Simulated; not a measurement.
**Symmetry broken, then relaxed in InP**

Theory: DFT PBE, scalar-relativistic, plane waves, PAW. Settings: plane waves to 420 eV, k-mesh 10×10×10 (Γ-centred), Gaussian smearing 0.15 eV. No spin polarisation. Energies are free energies at this smearing, counted from the undisturbed cell; pressure is positive in compression.

The undisturbed cell (relaxed at this level; this rock-salt form isn't the usual structure):

```
CELL_PARAMETERS angstrom
0.00000 2.77016 2.77016
2.77016 0.00000 2.77016
2.77016 2.77016 0.00000
ATOMIC_POSITIONS crystal
In 0.00000 0.00000 0.00000
P 0.50000 0.50000 0.50000
```

The atoms are displaced (Å, in the unstrained cell):

```
atom ux uy uz
 In1  -0.002  -0.004  -0.010
  P2   0.002   0.004   0.010
```

The cell is strained by (0.0043, 0.0452, -0.0495, -0.0806, 0.0224, 0.0122) (xx, yy, zz, yz, xz, xy; engineering shear). Cell and atoms are then relaxed.

Does the relaxation return to the undisturbed structure?

Yes (up to a choice of domain or origin): same space group and volume, and an energy 0.0 meV/atom from it. The disturbance itself cost 48.9 meV/atom. The final space group reads Fm-3m (tolerance 0.05 Å) and the volume changes by 0.03 %.

Final structure:

```
CELL_PARAMETERS angstrom
0.00048 2.77023 2.76989
2.77191 -0.00051 2.77094
2.77059 2.77000 0.00080
ATOMIC_POSITIONS crystal
In 0.99998 0.99997 0.00003
P 0.50002 0.50003 0.49997
```

The relaxation, step by step (energy from the first step; small jumps at an unchanged geometry come where the plane waves are selected anew for the new cell):

```csv
step,ΔE (meV/atom),largest force component (eV/Å),pressure (GPa)
1,0.0,0.110,1.31
2,-43.3,0.029,0.21
3,-48.0,0.011,0.80
4,-48.7,0.001,-0.02
5,-48.9,0.001,-0.01
```

Frames along the relaxation (Å, eV/Å):

```xyz
2
Lattice="0.048 2.784 2.521 2.813 -0.095 2.664 2.799 2.912 -0.081" Properties=species:S:1:pos:R:3:forces:R:3 pbc="T T T" step=1
In   -0.002   -0.003   -0.009    0.007   -0.007    0.110
P     2.832    2.804    2.561   -0.007    0.007   -0.110
2
Lattice="0.012 2.785 2.691 2.770 -0.022 2.723 2.780 2.828 -0.031" Properties=species:S:1:pos:R:3:forces:R:3 pbc="T T T" step=2
In   -0.001   -0.003   -0.004    0.004    0.007    0.029
P     2.782    2.799    2.695   -0.004   -0.007   -0.029
2
Lattice="0.001 2.758 2.766 2.774 0.002 2.766 2.765 2.749 0.011" Properties=species:S:1:pos:R:3:forces:R:3 pbc="T T T" step=3
In    0.000    0.000   -0.002    0.001    0.002    0.011
P     2.770    2.755    2.774   -0.001   -0.002   -0.011
2
Lattice="0.000 2.770 2.770 2.772 -0.001 2.771 2.771 2.770 0.001" Properties=species:S:1:pos:R:3:forces:R:3 pbc="T T T" step=4
In    0.000    0.000    0.000    0.000    0.000    0.001
P     2.771    2.770    2.771    0.000    0.000   -0.001
2
Lattice="0.000 2.770 2.770 2.772 -0.001 2.771 2.771 2.770 0.001" Properties=species:S:1:pos:R:3:forces:R:3 pbc="T T T" step=5
In    0.000    0.000    0.000    0.000    0.000    0.001
P     2.771    2.770    2.771    0.000    0.000   -0.001
```

Cost: 3 runs of about 1.6 core-minutes in all, on Intel Xeon 6975P-C (Granite Rapids) (shared hosts).